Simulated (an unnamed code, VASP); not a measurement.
BAs in VASP and in the unnamed code

File INCAR:

```
SYSTEM = BAs
PREC = Accurate ; ENCUT = 520
EDIFF = 1E-6 ; ISMEAR = 0
SIGMA = 0.05 ; LREAL = .False.
LASPH = .True. ; NELM = 80
ALGO = Normal ; ISIF = 2
LWAVE = .False. ; LCHARG = .False.
GGA = PS ; NBANDS = 11
```

File KPOINTS:

```
regular mesh
0
Gamma
  10 10 10
  0 0 0
```

File POSCAR:

```
BAs
1.0
    0.0000000000      2.3765575000      2.3885000000
    2.4004425000      0.0000000000      2.3885000000
    2.4004425000      2.3765575000      0.0000000000
B As
1 1
Direct
    0.0000000000      0.0000000000      0.0000000000
    0.7500000000      0.7500000000      0.7500000000
```

Input for the unnamed code:

```yaml
crystal:
  lattice:
    - [0.0, 2.3765575, 2.3885]
    - [2.4004425, 0.0, 2.3885]
    - [2.4004425, 2.3765575, 0.0]
  atoms:
    - { symbol: B, position: [0.0, 0.0, 0.0] }
    - { symbol: As, position: [0.75, 0.75, 0.75] }
basis:
  ecutwfc: 420
kpoints:
  mp_grid: { grid: [10, 10, 10] }
hamiltonian:
  xc: pbesol
scf:
  occupations: { method: gaussian, width: 0.05 }
output:
  forces: true
  stress: true
  eigenvalues: true
```

Change from the starting cell: strain +0.0050 x Voigt [1, -1, 0, 0, 0, 0], atoms carried along.

Alike in both runs: task single point; functional PBEsol; k mesh 10 × 10 × 10; occupations gaussian, width 0.05 eV; no spin polarisation.

|  | VASP | unnamed code |
| --- | --- | --- |
| version | VASP 6.6.1 | unnamed code |
| potentials or method | VASP PAW PBE potentials, release 64 (B, As) | scalar-relativistic, plane waves, PAW |
| plane-wave cutoff (eV) | 520 | 420 |
| valence electrons in the cell | 8 | 18 |

|  | VASP | unnamed code | unnamed code less VASP |
| --- | --- | --- | --- |
| gap on the k mesh at the Fermi level (eV) | 0.96 | 0.97 | +0.009 |
| least direct gap on the mesh (eV) | 3.16 | 3.16 | +0.004 |
| pressure (GPa) | 0.1 | -0.8 | -0.85 |
| largest component of the traceless stress (GPa) | 1.03 | 1.03 | +0.006 |

The two sets of potentials don't hold the same shells in valence.

Caveats: the PAW data sets were made with another functional, which shifts forces and pressure a little (VASP). A k mesh can miss the band edges.
